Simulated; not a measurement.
TlCl (started from an entry of an open crystallographic database), relaxed with r2SCAN+rVV10, was run under altered settings. All numbers are computed, without spin polarisation but where a row says otherwise.

```
CELL_PARAMETERS angstrom
3.79363 0.00000 0.00000
0.00000 3.79363 0.00000
0.00000 0.00000 3.79363
ATOMIC_POSITIONS crystal
Tl 0.00000 0.00000 0.00000
Cl 0.50000 0.50000 0.50000
```

The base run's other keys:
```yaml
kpoints:
  mp_grid: { grid: [4, 4, 4] }
hamiltonian:
  xc: pbe
scf:
  occupations: { method: fixed }
  n_extra_bands: 4
```

It takes 7 iterations with 1045 plane waves at 420 eV and 10 k points, and leaves a mean stress of +2.37 GPa. The gap over this mesh is 1.987 eV. It ran on 4 threads of Intel(R) Xeon(R) Processor @ 2.50GHz (Skylake/Cascade Lake) (shared host).

Outcomes, with energy and stress as changes against the base:
```
                                              setting            outcome  ΔF (meV/atom)  Δ mean stress (GPa)  gap on the mesh (eV)  iterations  wall time
hamiltonian.pseudopotentials: nc (cutoff then 820 eV)          converged              –                -0.01                 1.994           7      4.7 s
                                      scf.n_bands: 12            refused              –                    –                     –           –     0.05 s
                                 scf.mixing.beta: 5.0            refused              –                    –                     –           –      0.1 s
                            scf.occupations: cold 0.2          converged            0.0                 0.00                 1.987           7      3.6 s
                         hamiltonian.dispersion: d3bj          converged           -262                -1.44                 1.987           7      2.8 s
                                   scf.mixing.ndim: 2          converged            0.0                 0.00                 1.987           6      3.1 s
                        scf.occupations: gaussian 1.5          converged            -27                -0.11                 2.020           6      3.1 s
                                   scf.mixing.ndim: 1          converged            0.0                 0.00                 1.987          12      3.9 s
                      kpoints.mp_grid.grid: [3, 3, 3]          converged           -2.9                -0.26                 4.014           8      3.1 s
                                   basis.ecutwfc: 120  converged, warned         +30818               -14.70                 2.728           8      1.7 s
                                 hamiltonian.xc: b3pw            refused              –                    –                     –           –     0.08 s
                                 hamiltonian.xc: scan            refused              –                    –                     –           –     0.05 s
```
A dash marks a value that wasn't obtained or can't be compared. Stress is positive in compression. The base took 2.7 s.

- scf.n_bands: 12. The input is refused before any iteration. Error: YAML parse error: line 16 column 3: unknown field `n_bands`, expected one of max_iter, algorithm, n_extra_bands, self_checks, convergence, lower_state_search, omitted_lower_state_checks, lower_solution_reach, mixing, occupations, eigensolver, initial_density, exx
- scf.mixing.beta: 5.0. The program doesn't start. Error: invalid value for `scf.mixing.beta`: must be finite and in (0, 1]; got 5
- hamiltonian.dispersion: d3bj. The free energy moves by -262 meV an atom, the mean stress by -1.44 GPa and the gap on the mesh by 0.000 eV (to 1.987). A pairwise correction adds to energy, forces and stress and leaves the bands alone.
- scf.occupations: gaussian 1.5. The free energy moves by -27 meV an atom, the mean stress by -0.11 GPa and the gap on the mesh by +0.033 eV (to 2.020). The term −TS is -124 meV an atom. A width of 1.5 eV moves electrons across a gap of 1.99 eV: this is no longer the ground state.
- kpoints.mp_grid.grid: [3, 3, 3]. The free energy moves by -2.9 meV an atom, the mean stress by -0.26 GPa and the gap on the mesh by +2.027 eV (to 4.014). The gap changes mostly because other points are sampled; a mesh that misses a band edge overestimates it. The mesh is too coarse.
- basis.ecutwfc: 120. 171 plane waves in place of 1045. The free energy moves by +30818 meV an atom, the mean stress by -14.70 GPa and the gap on the mesh by +0.741 eV (to 2.728). The basis is too small: these are errors of the cutoff. Warned: cutoff below recommended.
- hamiltonian.xc: b3pw. It is rejected at once. Error: YAML parse error: line 12 column 7: hamiltonian.xc: unknown variant `b3pw`, expected one of […]
- hamiltonian.xc: scan. The input is refused before any iteration. Error: YAML parse error: line 12 column 7: hamiltonian.xc: unknown variant `scan`, expected one of […]

Within 1 meV an atom, 0.1 GPa and 0.005 eV of the base stay: scf.occupations: cold 0.2; scf.mixing.ndim: 2; scf.mixing.ndim: 1.

Spin-orbit coupling is left out; in compounds of Pb, Bi, Tl or Hg it can lower a gap by up to about 1 eV, split its edges or invert the bands.
